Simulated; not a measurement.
# AlGaN$_{2}$: strain energy, fitted

AlGaN$_{2}$, P-4m2, a = 3.168 Å, c = 4.463 Å. The structure is a Materials Project entry; whether it is the stable form wasn't checked. The program: PBE, PAW, 420 eV, Γ-centred 8×8×6 mesh on 4 atoms, Gaussian smearing 0.02 eV; no spin polarisation. Series: strain along c alone, the other axes held, atoms relaxed; x is the strain in per cent. y is the free energy over the unstrained cell, V0 = 11.200 Å³/atom.

```tsv
x (%)	y (meV/atom)
-6.0	33.98
-4.0	15.02
-2.0	?
0.0	0.00
2.0	3.64
4.0	14.48
6.0	32.30
```

Question: Fit y = c2 x² + c3 x³ to the other rows, turn c2 into a modulus, and predict the missing energy.

Answer: Least squares on the rows shown. y = 0.92076 x² − 0.0039164 x³. In eV per unit strain² c2 is 9.208; this is C33 with relaxed ions (E = ½ C33 V0 ε²): 2 × 9.208 × 160.2 / (11.200) = 263 GPa. At x = -2.0 the fit asked for gives 3.71 meV/atom. The run gave 3.73 meV/atom, so the fit is 0.02 meV/atom too low, within twice the rms miss on the fitted rows (0.02 meV/atom).

Time and hardware: 14 of the runs behind this (inputs of 4 atoms) took 2 to 36 s of wall time each (median 23 s), on one thread of Intel Xeon 6975P-C (Granite Rapids) or Intel Xeon at 2.5 GHz (Skylake/Cascade Lake). The hosts were shared, and the program was a development build.
